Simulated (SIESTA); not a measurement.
Crystal: ScGa3.

```
Ga Sc
1.0
     4.09500    0.00000    0.00000
     0.00000    4.09500    0.00000
     0.00000    0.00000    4.09500
Ga Sc
3 1
Direct
  0.50000 0.50000 0.00000
  0.50000 0.00000 0.50000
  0.00000 0.50000 0.50000
  0.00000 0.00000 0.00000
```

```yaml
Program: SIESTA 5.4.2
Task: single point
Functional: PBE
Potentials_or_basis: PseudoDojo 0.4 standard (PBE files)
Basis: DZP (energy shift 0.003 Ry; two zetas on semicore shells)
Grid_cutoff: 800 Ry
Energy_shift: 0.003 Ry
k_mesh: 7 × 7 × 7
Occupations: fermi-dirac, width 0.05 eV
Spin: no spin polarisation
```

On this cell: pressure 1.5 GPa; largest force zero by symmetry; band gap on the k mesh none (metal or under the smearing width).

The same run follows on a disturbed copy (atoms moved at random, drawn with an rms of 0.05 Å):

```
Ga Sc
1.0
     4.09500    0.00000    0.00000
     0.00000    4.09500    0.00000
     0.00000    0.00000    4.09500
Ga Sc
3 1
Cartesian
  2.0289 2.0293 -0.0213
  2.0873 0.0008 2.0521
  0.0334 2.0367 2.0680
  -0.0137 -0.0095 0.0338
```

Question: What does the disturbed cell give?

Answer: The energy (extrapolated to zero smearing) moves by +2.7 meV/atom; pressure 1.7 GPa; largest force 0.238 eV/Å; band gap on the k mesh none (metal or under the smearing width).

Forces in eV/Å, atoms in the order of the input:
```
Ga   0.071  0.062  0.105
Ga  -0.182 -0.049  0.063
Ga  -0.067  0.027 -0.016
Sc   0.178 -0.041 -0.152
```

Stress tensor (GPa, compression positive):
```
 1.69  0.02 -0.02
 0.02  1.63  0.07
-0.02  0.07  1.78
```

Caveats: the basis of atomic orbitals isn't converged, which shifts pressures, moduli and gaps.

Timing: of two timed runs behind this (PBE single point; inputs of 4 atoms), the shorter took 3 min of wall time and the longer 3.2 min, on one thread of AMD EPYC 9R45 (Zen 5). Launch command: `siesta ScGa3.fdf > ScGa3.out 2>&1`. The hosts were shared, so the times are rough.
